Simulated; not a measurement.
A 4-atom cell of CuCl started from a crystallographic database, relaxed with r2SCAN. Space group P6_3mc (No. 186), hexagonal; a = 3.764 Å, c = 6.267 Å in the conventional setting, 19.22 Å³ an atom. Cu has 4 Cl at 2.30–2.33 Å; Cl has 4 Cu at 2.30–2.33 Å.

```yaml
crystal:
  lattice:
    - [3.76368, 0.00000, 0.00000]
    - [-1.88184, 3.25944, 0.00000]
    - [0.00000, 0.00000, 6.26716]
  atoms:
    - { symbol: Cu, position: [0.33333, 0.66667, 0.00904] }
    - { symbol: Cu, position: [0.66667, 0.33333, 0.50904] }
    - { symbol: Cl, position: [0.33333, 0.66667, 0.37596] }
    - { symbol: Cl, position: [0.66667, 0.33333, 0.87596] }
```

The questions ask for values computed with a PAW code on this geometry. No spin polarisation and no zero-point or thermal motion.

Given (12×12×4 mesh): The LDA gap is direct at Γ: 0.49 eV.

Question: Estimate the gap with r2SCAN on 12×12×4.

Answer: r2SCAN gives a direct gap of 1.01 eV at Γ. The gap differs by +0.52 eV from LDA's.

Question: How does the gap change from LDA to HSE06 (6×6×4)?

Answer: HSE06 gives a direct gap of 2.45 eV at Γ. The gap differs by +1.96 eV from LDA's.

Question: Estimate the gap with PBE0 on 6×6×4.

Answer: PBE0 gives a direct gap of 3.17 eV at Γ. The gap differs by +2.68 eV from LDA's.

Question: Order these levels by the gap that they give, smallest first.
A. r2SCAN
B. HSE06
C. PBE
D. PBE0
E. Hartree-Fock
F. LDA
G. r2SCAN0

Answer: F (0.49 eV), C (0.63 eV), A (1.01 eV), B (2.45 eV), D (3.17 eV), G (3.43 eV), E (11.14 eV).

Question: How do the levels compare, in gap and in cost?

Answer: r2SCAN covers 21 % of the step from PBE to HSE06, while HSE06 needs about 9 times r2SCAN's cost (on a coarser mesh). Among these functionals the gap stays direct.

The meshes of the hybrids are coarse, so their gaps aren't converged to the digits shown.

Timing: 9 timed runs behind this (inputs of 4 atoms) needed 15 s to 5.8 min of wall time each (median 2.8 min), on 2 threads (processor not recorded). Of these: LDA single point, 15 s; PBE band structure, 23 s; PBE relaxation, 64 s; r2SCAN relaxation, 2.8 min; HSE06 single point, 4.3 min; r2SCAN0 single point, 5.8 min. Launch command: `dft run input.yaml --threads 2 --pin off --max-ram 2211MiB --backend cpu --events-out ev --progress --plain --runs-dir out`. Each time covers all that its run computed. The program was a development build.
